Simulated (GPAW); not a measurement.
TiAu:

```xyz
2
Lattice="2.9865 0.0000 0.0000 -1.4932 2.5864 0.0000 0.0000 0.0000 4.5540" Properties=species:S:1:pos:R:3 pbc="T T T"
Au    0.0000    1.7242    2.2770
Ti    0.0000    0.0000    0.0000
```

Measurements of this composition are mostly on another form, of space group No. 51.

* Program: GPAW 26.7.0
* Task: relaxation of cell and atoms
* Functional: RPBE
* Dispersion: D3
* Potentials or basis: the program's PAW data sets (release 1.2.1) made for this functional
* Cutoff: 600 eV
* Basis: pw
* k mesh: 7 × 7 × 4
* Occupations: fermi-dirac, width 0.05 eV
* Spin: no spin polarisation

At the start: pressure -1.5 GPa; volume 17.59 Å³/atom.

**Question.** Where does the relaxation end?

**Answer.** Over 7 steps the energy falls by 7.0 meV/atom and the volume is 17.17 Å³/atom (-2.4 %); space group P-6m2 (No. 187, to 0.05 Å).

The path:
| step | energy change (eV) | largest force (eV/Å) | pressure (GPa) | volume (Å³) |
| --- | --- | --- | --- | --- |
| 1 | 0.0000 | 0.0000 | -1.54 | 35.18 |
| 2 | -0.0012 | 0.0000 | -1.20 | 35.05 |
| 3 | -0.0047 | 0.0000 | 1.07 | 34.24 |
| 4 | -0.0061 | 0.0000 | 1.22 | 34.17 |
| 5 | -0.0081 | 0.0000 | 1.39 | 33.88 |
| 6 | -0.0136 | 0.0000 | 0.39 | 34.25 |
| 7 | -0.0140 | 0.0000 | 0.07 | 34.34 |

Final structure:
```xyz
2
Lattice="2.9114 0.0000 0.0000 -1.4557 2.5213 0.0000 0.0000 0.0000 4.6782" Properties=species:S:1:pos:R:3 pbc="T T T"
Au    0.0000    1.6809    2.3391
Ti    0.0000    0.0000    0.0000
```

Caveat: with these Cu and Au data sets, volumes or pressures lay over 1.5 % or 2 GPa off other programs in two to four cells of ten; the real-space grid changes only in steps as the cell moves; pairwise dispersion overbinds metals, which lowers pressure and volume.

Timing: the RPBE+D3 cell relaxation behind this (2 atoms in its input) took 74 s of wall time on one thread of Arm Neoverse V2. The host was shared, so the time is rough.
